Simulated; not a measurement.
## Nb: the change of pressure and energy less free atoms with volume per atom

Results calculated with an electronic-structure code, not measured. Periodic Kohn-Sham DFT of a crystal at fixed atoms; pressure and stress are positive in compression; the energy is the free energy less that of spherical unpolarised free atoms; site moments are those in the method's own spheres, positive along +z.

Cell of the first row (space group Fm-3m, No. 225):
```
cell vectors (Å)
   0.0000     2.0718     2.0718
   2.0718     0.0000     2.0718
   2.0718     2.0718     0.0000
atoms (fractions of the cell vectors)
Nb  0.00000  0.00000  0.00000
```

Settings of every row: method all-electron LAPW; functional PBE; relativity scalar; k mesh 13x13x13; filling fermi-dirac; smearing width 0.08 eV; basis error target 0.25 meV/atom; nucleus gaussian.

Atom start moment: 0 on all atoms.

| row | volume per atom (Å³) | pressure (GPa) | energy less free atoms (eV/atom) |
| --- | --- | --- | --- |
| 1 | 17.786 | 10.022 | -9.8322 |
| 2 | 17.976 | 7.946 | -9.8428 |
| 3 | 18.165 | 5.962 | -9.851 |
| 4 | 18.543 | 2.261 | -9.8607 |
| 5 | 18.733 | ? | ? |
| 6 | 18.922 | -1.109 | -9.862 |
| 7 | 19.111 | -2.679 | -9.8597 |
| 8 | 19.3 | -4.176 | -9.8557 |
| 9 | 19.679 | -6.965 | -9.8425 |
| 10 | 19.868 | -8.262 | -9.8335 |
| 11 | 20.057 | -9.499 | -9.823 |

Question: what pressure and energy less free atoms should row 5 give?

Worked fit of pressure. Take u = (V_r/V)^(2/3) − 1 with V_r = 19.017 Å³ an atom, which is twice the finite (Eulerian) strain; such expansions in the strain, on which the Birch-Murnaghan equation of state is built, carry the rest volume and the bulk modulus. The shown rows have u = 0.04562, 0.03824, 0.03103, 0.01697, 0.00334, -0.00328, -0.0098, -0.02255, -0.02876, -0.03487. Least squares give pressure = −1.9079 + 236.673 × u + 545.83 × u² GPa; a straight line predicts inner rows, each left out in turn, worse (root mean square 0.31 against 0.0038 GPa). The rows lie off it by -0.003, 0.005, 0.000, -0.005, 0.002, -0.001, -0.001, 0.002, 0.001, -0.002 (root mean square 0.0027 GPa). The pressure vanishes at u = 0.0079, or V = 18.79 Å³ an atom, and there the bulk modulus at fixed shape and fractions is B = −V dP/dV = (2/3)(1 + u) dP/du = 165 GPa. The withheld row has u = 0.01008, so the fit gives −1.9079 + 236.673 × (0.01008) + 545.83 × (0.01008)² = 0.533 GPa.

The calculation gave 0.536 GPa. The fit lies 0.003 GPa (0.015 % of the column's range) below it; its largest miss of a shown row is 0.005 GPa.

Worked fit of energy less free atoms. Take u = (V_r/V)^(2/3) − 1 with V_r = 19.017 Å³ an atom, which is twice the finite (Eulerian) strain; such expansions in the strain, on which the Birch-Murnaghan equation of state is built, carry the rest volume and the bulk modulus. The shown rows have u = 0.04562, 0.03824, 0.03103, 0.01697, 0.00334, -0.00328, -0.0098, -0.02255, -0.02876, -0.03487. Least squares give energy less free atoms = −9.86107 − 0.3428 × u + 21.428 × u² eV/atom; a straight line predicts inner rows, each left out in turn, worse (root mean square 0.012 against 5.4e-05 eV/atom). The rows lie off it by -0.0001, 0.0000, 0.0001, 0.0000, 0.0000, 0.0000, 0.0000, -0.0001, 0.0000, 0.0001. Its lowest point lies at u = 0.0080, or V = 18.79 Å³ an atom, and the curvature there gives the bulk modulus at fixed shape and fractions, B = (4/9)(1 + u)² E″(u)/V = 165 GPa. The withheld row has u = 0.01008, so the fit gives −9.86107 − 0.3428 × (0.01008) + 21.428 × (0.01008)² = -9.8623 eV/atom.

The calculation gave -9.8623 eV/atom. The fit meets it to the printed digit.

Run times: 11 timed runs behind this took 4.1 to 6.3 s of wall time each (median 4.8 s), on one thread of Intel Xeon 6975P-C (Granite Rapids). Launch command: `dft run input.yaml --threads 1 --pin off --max-ram 3072MiB --backend cpu --events-out ev --progress --plain --runs-dir out`. The hosts were shared with other jobs. The program was a development build.
